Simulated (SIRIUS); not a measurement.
Write the native input for SIRIUS 7.12.0 that does the following.

* Task: single point
* Functional: PBE
* Potentials or basis: all-electron FP-LAPW
* Cutoff: 276 eV
* Basis: apw+lo standard
* k mesh: 10 × 10 × 10
* Occupations: fermi-dirac, width 0.05 eV
* Spin: no spin polarisation
* Muffin tin radii: Cd 2.54, O 1.6 bohr
* Basis cutoff (gk_cutoff): 4.5 1/bohr
* Cutoff of density and potential (pw_cutoff): 23 1/bohr
* lmax of the basis: 13
* lmax of density and potential: 8
* Valence relativity: iora
* Core states: Cd 1s2s2p3s3p3d, O 1s
* Local orbitals (radial functions): Cd 13, O 10
* Reference energy of the basis: 0.2 Ha
* Smallest sphere radius times basis cutoff: 7.2
* Start of the SCF: LDA density

The system is CdO (Monteponite).

```
CELL_PARAMETERS angstrom
0.00000 2.34950 2.34950
2.34950 0.00000 2.34950
2.34950 2.34950 0.00000
ATOMIC_POSITIONS crystal
Cd 0.00446 0.99046 0.99858
O 0.49245 0.49773 0.50237
```

The cell isn't the ideal one: atoms moved at random.

The input as run:

sirius.json

```json
{
  "control": {
    "processing_unit": "cpu",
    "std_evp_solver_name": "lapack",
    "gen_evp_solver_name": "lapack",
    "verbosity": 2,
    "print_forces": true,
    "ortho_rf": true,
    "use_second_variation": true,
    "rmt_max": 3.0,
    "num_bands_to_print": 20,
    "save_wf": true
  },
  "parameters": {
    "electronic_structure_method": "full_potential_lapwlo",
    "xc_functionals": ["XC_GGA_X_PBE", "XC_GGA_C_PBE"],
    "core_relativity": "dirac",
    "valence_relativity": "iora",
    "num_fv_states": 20,
    "smearing": "fermi_dirac",
    "smearing_width": 0.0018374661,
    "pw_cutoff": 23,
    "gk_cutoff": 4.5,
    "lmax_apw": 13,
    "lmax_rho": 8,
    "lmax_pot": 8,
    "num_mag_dims": 0,
    "auto_rmt": 0,
    "ngridk": [10, 10, 10],
    "shiftk": [0, 0, 0],
    "num_dft_iter": 80,
    "energy_tol": 1e-07,
    "density_tol": 1e-05,
    "use_symmetry": true
  },
  "settings": {"tol_ne": 1e-10},
  "iterative_solver": {"type": "exact"},
  "mixer": {"type": "anderson", "beta": 0.5, "max_history": 8},
  "unit_cell": {
    "lattice_vectors": [[0.0, 4.4399115298, 4.4399115298], [4.4399115298, 0.0, 4.4399115298], [4.4399115298, 4.4399115298, 0.0]],
    "atom_types": ["Cd", "O"],
    "atom_files": {"Cd": "Cd.json", "O": "O.json"},
    "atoms": {"Cd": [[0.004463, -0.009537, -0.001418]], "O": [[0.49245, 0.497732, 0.502372]]}
  }
}
```

Cd.json

```json
{
  "name": "cadmium",
  "symbol": "Cd",
  "number": 48,
  "mass": 112.411,
  "rmin": 1e-06,
  "rmt": 2.54,
  "nrmt": 800,
  "rinf": 14.45,
  "core": "1s2s2p3s3p3d",
  "valence": [
    {"basis": [{"enu": 0.0, "dme": 0, "n": 0, "auto": 0}, {"enu": 0.0, "dme": 1, "n": 0, "auto": 0}]},
    {"l": 0, "n": 1, "basis": [{"enu": 0.1, "dme": 0, "n": 0, "auto": 0}]},
    {"l": 1, "n": 2, "basis": [{"enu": 0.1, "dme": 0, "n": 0, "auto": 0}]},
    {"l": 2, "n": 3, "basis": [{"enu": 0.0398, "dme": 0, "n": 0, "auto": 0}]},
    {"l": 3, "n": 4, "basis": [{"enu": 0.1, "dme": 0, "n": 0, "auto": 0}]}
  ],
  "lo": [
    {"l": 0, "basis": [{"enu": 0.1, "dme": 0, "n": 0, "auto": 0}, {"enu": 0.1, "dme": 1, "n": 0, "auto": 0}]},
    {
      "l": 0,
      "basis": [{"enu": -3.5589, "dme": 0, "n": 4, "auto": 1}, {"enu": -3.5589, "dme": 1, "n": 4, "auto": 1}]
    },
    {"l": 0, "basis": [{"enu": -3.5589, "dme": 1, "n": 4, "auto": 1}, {"enu": 0.1, "dme": 0, "n": 0, "auto": 0}]},
    {"l": 0, "basis": [{"enu": 0.1, "dme": 0, "n": 0, "auto": 0}, {"enu": 2.58, "dme": 0, "n": 0, "auto": 0}]},
    {"l": 1, "basis": [{"enu": 0.1, "dme": 0, "n": 0, "auto": 0}, {"enu": 0.1, "dme": 1, "n": 0, "auto": 0}]},
    {
      "l": 1,
      "basis": [{"enu": -2.1396, "dme": 0, "n": 4, "auto": 1}, {"enu": -2.1396, "dme": 1, "n": 4, "auto": 1}]
    },
    {"l": 1, "basis": [{"enu": -2.1396, "dme": 1, "n": 4, "auto": 1}, {"enu": 0.1, "dme": 0, "n": 0, "auto": 0}]},
    {"l": 1, "basis": [{"enu": 0.1, "dme": 0, "n": 0, "auto": 0}, {"enu": 2.952, "dme": 0, "n": 0, "auto": 0}]},
    {
      "l": 2,
      "basis": [{"enu": 0.0398, "dme": 0, "n": 0, "auto": 0}, {"enu": 0.0398, "dme": 1, "n": 0, "auto": 0}]
    },
    {
      "l": 2,
      "basis": [{"enu": 0.0398, "dme": 1, "n": 0, "auto": 0}, {"enu": 0.0398, "dme": 2, "n": 0, "auto": 0}]
    },
    {
      "l": 2,
      "basis": [{"enu": 0.0398, "dme": 0, "n": 0, "auto": 0}, {"enu": 2.4578, "dme": 0, "n": 0, "auto": 0}]
    },
    {"l": 3, "basis": [{"enu": 0.1, "dme": 0, "n": 0, "auto": 0}, {"enu": 0.1, "dme": 1, "n": 0, "auto": 0}]},
    {"l": 3, "basis": [{"enu": 0.1, "dme": 0, "n": 0, "auto": 0}, {"enu": 2.797, "dme": 0, "n": 0, "auto": 0}]}
  ],
  "free_atom": [... radial grid and density of the free atom, the start of the SCF ...]
}
```

O.json

```json
{
  "name": "oxygen",
  "symbol": "O",
  "number": 8,
  "mass": 15.9994,
  "rmin": 1e-06,
  "rmt": 1.6,
  "nrmt": 800,
  "rinf": 11.55,
  "core": "1s",
  "valence": [
    {"basis": [{"enu": 0.0, "dme": 0, "n": 0, "auto": 0}, {"enu": 0.0, "dme": 1, "n": 0, "auto": 0}]},
    {"l": 0, "n": 1, "basis": [{"enu": -0.1172, "dme": 0, "n": 0, "auto": 0}]},
    {"l": 1, "n": 2, "basis": [{"enu": 0.1, "dme": 0, "n": 0, "auto": 0}]},
    {"l": 2, "n": 3, "basis": [{"enu": 0.1, "dme": 0, "n": 0, "auto": 0}]},
    {"l": 3, "n": 4, "basis": [{"enu": 0.1, "dme": 0, "n": 0, "auto": 0}]}
  ],
  "lo": [
    {
      "l": 0,
      "basis": [{"enu": -0.1172, "dme": 0, "n": 0, "auto": 0}, {"enu": -0.1172, "dme": 1, "n": 0, "auto": 0}]
    },
    {
      "l": 0,
      "basis": [{"enu": -0.1172, "dme": 1, "n": 0, "auto": 0}, {"enu": -0.1172, "dme": 2, "n": 0, "auto": 0}]
    },
    {
      "l": 0,
      "basis": [{"enu": -0.1172, "dme": 0, "n": 0, "auto": 0}, {"enu": 4.5703, "dme": 0, "n": 0, "auto": 0}]
    },
    {"l": 1, "basis": [{"enu": 0.1, "dme": 0, "n": 0, "auto": 0}, {"enu": 0.1, "dme": 1, "n": 0, "auto": 0}]},
    {"l": 1, "basis": [{"enu": 0.1, "dme": 1, "n": 0, "auto": 0}, {"enu": 0.1, "dme": 2, "n": 0, "auto": 0}]},
    {"l": 1, "basis": [{"enu": 0.1, "dme": 0, "n": 0, "auto": 0}, {"enu": 5.4906, "dme": 0, "n": 0, "auto": 0}]},
    {"l": 2, "basis": [{"enu": 0.1, "dme": 0, "n": 0, "auto": 0}, {"enu": 0.1, "dme": 1, "n": 0, "auto": 0}]},
    {"l": 2, "basis": [{"enu": 0.1, "dme": 1, "n": 0, "auto": 0}, {"enu": 0.1, "dme": 2, "n": 0, "auto": 0}]},
    {"l": 2, "basis": [{"enu": 0.1, "dme": 0, "n": 0, "auto": 0}, {"enu": 6.1937, "dme": 0, "n": 0, "auto": 0}]},
    {"l": 3, "basis": [{"enu": 0.1, "dme": 0, "n": 0, "auto": 0}, {"enu": 0.1, "dme": 1, "n": 0, "auto": 0}]}
  ],
  "free_atom": [... radial grid and density of the free atom, the start of the SCF ...]
}
```

sirius_start.json

```json
{
  "control": {
    "processing_unit": "cpu",
    "std_evp_solver_name": "lapack",
    "gen_evp_solver_name": "lapack",
    "verbosity": 1,
    "print_forces": false,
    "ortho_rf": true,
    "use_second_variation": true,
    "rmt_max": 3.0,
    "num_bands_to_print": 20,
    "save_wf": false
  },
  "parameters": {
    "electronic_structure_method": "full_potential_lapwlo",
    "xc_functionals": ["XC_LDA_X", "XC_LDA_C_PW"],
    "core_relativity": "dirac",
    "valence_relativity": "iora",
    "num_fv_states": 20,
    "smearing": "fermi_dirac",
    "smearing_width": 0.0055123983,
    "pw_cutoff": 23,
    "gk_cutoff": 3.6,
    "lmax_apw": 13,
    "lmax_rho": 8,
    "lmax_pot": 8,
    "num_mag_dims": 0,
    "auto_rmt": 0,
    "ngridk": [4, 4, 4],
    "shiftk": [0, 0, 0],
    "num_dft_iter": 30,
    "energy_tol": 0.01,
    "density_tol": 0.05,
    "use_symmetry": true
  },
  "settings": {"tol_ne": 1e-10},
  "iterative_solver": {"type": "exact"},
  "mixer": {"type": "anderson", "beta": 0.5, "max_history": 8},
  "unit_cell": {
    "lattice_vectors": [[0.0, 4.4399115298, 4.4399115298], [4.4399115298, 0.0, 4.4399115298], [4.4399115298, 4.4399115298, 0.0]],
    "atom_types": ["Cd", "O"],
    "atom_files": {"Cd": "Cd.json", "O": "O.json"},
    "atoms": {"Cd": [[0.004463, -0.009537, -0.001418]], "O": [[0.49245, 0.497732, 0.502372]]}
  }
}
```

Potentials or basis: all-electron FP-LAPW, apw+lo standard.

Run with:

```console
$ OMP_NUM_THREADS=1 sirius.scf --input=sirius_start.json --output=start.json
$ OMP_NUM_THREADS=1 sirius.scf --input=sirius.json --output=output.json --task=1
```

It gave:

The largest force is 0.121 eV/Å and the band gap on the k mesh is none (metal or under the smearing width). The all electrons inside the program's atomic spheres are Cd 46.49; O 7.08 (radii Cd 2.54, O 1.6 bohr).

It took 12 min on 1 thread of Arm Neoverse V1, on a shared host, peak memory 2.7 GiB.
